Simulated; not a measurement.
**CdSe: field gradients at two levels of theory**

Cell: an entry of the Crystallography Open Database (COD), its atoms then relaxed with PBE in this cell.

```
CELL_PARAMETERS angstrom
4.29900 0.00000 0.00000
-2.14950 3.72304 0.00000
0.00000 0.00000 7.01000
ATOMIC_POSITIONS crystal
Cd 0.33333 0.66667 0.00048
Cd 0.66667 0.33333 0.50048
Se 0.33333 0.66667 0.37631
Se 0.66667 0.33333 0.87631
```

Atom numbers follow the list; atoms alike are taken as one site, whose name carries the number of the first.

First run. The numbers come from a DFT calculation (PBE, plane waves and PAW, scalar-relativistic, 420 eV cutoff, Γ-centred 12×12×6 k-points, Fermi–Dirac smearing 0.02 eV).

```
site  atom  V_zz (10²¹ V/m²)     η
  Cd     1              0.17  0.00
  Se     3              0.15  0.00
```

Second run. The same atoms and settings, except that the functional is PBEsol.

Problem. What does the second run give?

Solution. 

| site | atom | V_zz | η | change of V_zz |
| --- | --- | --- | --- | --- |
| Cd | 1 | 0.16 | 0.00 | -0.01 |
| Se | 3 | 0.15 | 0.00 | 0.00 |

No V_zz moves by more than 0.02.

Without spin–orbit coupling (the program notes it for Cd) the gradients can shift by some per cent, and by up to a factor of two, as the program warns.

Run times: of two timed runs behind this (inputs of 4 atoms), the shorter took 32 s of wall time and the longer 38 s, on one thread of Intel Xeon Platinum 8375C (Ice Lake). Launch command: `dft run input.yaml --threads 1 --pin off --max-ram 3072MiB --backend cpu --events-out ev --progress --plain --runs-dir out`. The hosts were shared, and the program was a development build.
